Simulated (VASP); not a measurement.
KNbO3:

```xyz
5
Lattice="4.0292 0.0000 0.0000 0.0000 4.0292 0.0000 0.0000 0.0000 4.0292" Properties=species:S:1:pos:R:3 pbc="T T T"
Nb    2.0146    2.0146    2.0146
K     0.0000    0.0000    0.0000
O     2.0146    2.0146    0.0000
O     0.0000    2.0146    2.0146
O     2.0146    0.0000    2.0146
```

Measurements of this composition are mostly on another form, of space group No. 38.

```yaml
Program: VASP 6.6.1
Task: relaxation of cell and atoms
Functional: BLYP
Potentials_or_basis: VASP PAW PBE potentials, release 64 (Nb_sv_GW, K_sv_GW, O_GW)
Cutoff: 680 eV
k_mesh: 5 × 5 × 5
Occupations: fermi-dirac, width 0.02 eV
Spin: spin-orbit coupling, no magnetisation
```

At the start: pressure 4.2 GPa; volume 13.08 Å³/atom.

Question: Where does the relaxation end?

Answer: Over 3 steps the energy falls by 4.4 meV/atom and the volume is 13.39 Å³/atom (+2.3 %); space group Pm-3m (No. 221, to 0.05 Å).

Step by step:
```csv
step,energy change (eV),largest force (eV/Å),pressure (GPa),volume (Å³)
1,0.0000,0.0000,4.15,65.41
2,-0.0050,0.0000,3.62,65.60
3,-0.0222,0.0000,0.12,66.93
```

Final structure:
```xyz
5
Lattice="4.0602 0.0000 0.0000 0.0000 4.0602 0.0000 0.0000 0.0000 4.0602" Properties=species:S:1:pos:R:3 pbc="T T T"
Nb    2.0301    2.0301    2.0301
K     0.0000    0.0000    0.0000
O     2.0301    2.0301    0.0000
O     0.0000    2.0301    2.0301
O     2.0301    0.0000    2.0301
```

Caveat: the PAW data sets were made with another functional, which shifts forces and pressure a little.

Cost: the BLYP cell relaxation with spin-orbit coupling behind this (5 atoms in its input) took 16 min of wall time on one MPI rank of AMD EPYC 9R45 (Zen 5). The host was shared, so the time is rough.
